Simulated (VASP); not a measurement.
A calculation with VASP 6.6.1 of TiSe2 (ASE script, Cartesian positions):

The input run.py:

```python
from ase.calculators.vasp import Vasp
from ase.dft.bandgap import bandgap
from ase.io import read

atoms = read('TiSe2.xyz')
calc = Vasp(
    directory='calc',
    xc='pbesol',
    pp='PBE',
    setups='gw',
    prec='Accurate',
    encut=550,
    ediff=1e-07,
    ismear=0,
    sigma=0.05,
    lreal=False,
    lasph=True,
    nelm=60,
    algo='Normal',
    isif=2,
    lwave=False,
    lcharg=False,
    kpts=[9, 9, 5],
    gamma=True,
    nbands=19,
)
atoms.calc = calc

print('energy (eV):', atoms.get_potential_energy())
print('free energy (eV):', atoms.get_potential_energy(force_consistent=True))
print('forces (eV/A):')
print(atoms.get_forces())
print('stress (eV/A^3, Voigt):', atoms.get_stress())
print('Fermi level (eV):', calc.get_fermi_level())
gap, top, bottom = bandgap(calc)
print('band gap (eV):', gap, 'from (spin, k, band)', top, 'to', bottom)
```

File TiSe2.xyz:

```xyz
3
Lattice="3.5360000000 0.0000000000 0.0000000000 -1.7680000000 3.0622658278 0.0000000000 0.0000000000 0.0000000000 6.0040000000" Properties=species:S:1:pos:R:3 pbc="T T T"
Se     1.7680000002      1.0207552758      4.4717792000
Se    -0.0000000002      2.0415105520      1.5322208000
Ti     0.0000000000      0.0000000000      0.0000000000
```

Potentials or basis: VASP PAW PBE potentials, release 64 (Se_GW, Ti_sv_GW).

Launch:

```bash
$ python run.py
```

**Question.** Write the same calculation in another form: native input, structure from a POSCAR.

**Answer.** As run:

File INCAR:

```
ALGO = Normal
EDIFF = 1E-7
ENCUT = 550
GGA = PS
ISIF = 2
ISMEAR = 0
LASPH = True
LCHARG = False
LREAL = False
LWAVE = False
NELM = 80
PREC = Accurate
SIGMA = 0.05
```

File KPOINTS:

```
k-points
0
Gamma
  9 9 5
```

POSCAR

```
TiSe2
3.536
    1.000000000000      0.000000000000      0.000000000000
   -0.500000000000      0.866025403790      0.000000000000
    0.000000000000      0.000000000000      1.697963800905
Se Ti
2 1
Direct
    0.6666666667      0.3333333333      0.7448000000
    0.3333333333      0.6666666667      0.2552000000
    0.0000000000      0.0000000000      0.0000000000
```

Potentials or basis: VASP PAW PBE potentials, release 64 (Se_GW, Ti_sv_GW).

Command:

```sh
$ cat potpaw_PBE.64/Se_GW/POTCAR potpaw_PBE.64/Ti_sv_GW/POTCAR > POTCAR
$ mpirun -np 1 vasp_std > vasp.out
```

Both were run:

|  | ASE script, Cartesian positions | native input, structure from a POSCAR |
| --- | --- | --- |
| Pressure | -2.6 GPa | -2.6 GPa |
| Largest force | 0.084 eV/Å | 0.084 eV/Å |
| Band gap on the k mesh | none (metal or under the smearing width) | none (metal or under the smearing width) |

Keys that steer only the numerical path or the files written may differ.

Caveat: the PAW data sets were made with another functional, which shifts forces and pressure a little; this functional lacks dispersion, which binds the layers, so the pressure and a relaxed spacing across them are unreliable.

Cost: of two timed runs behind this (PBEsol single point; inputs of 3 atoms), the shorter took 35 s of wall time and the longer 44 s, on one MPI rank of Intel Xeon 6975P-C (Granite Rapids). The hosts were shared with other jobs, which can slow a run.
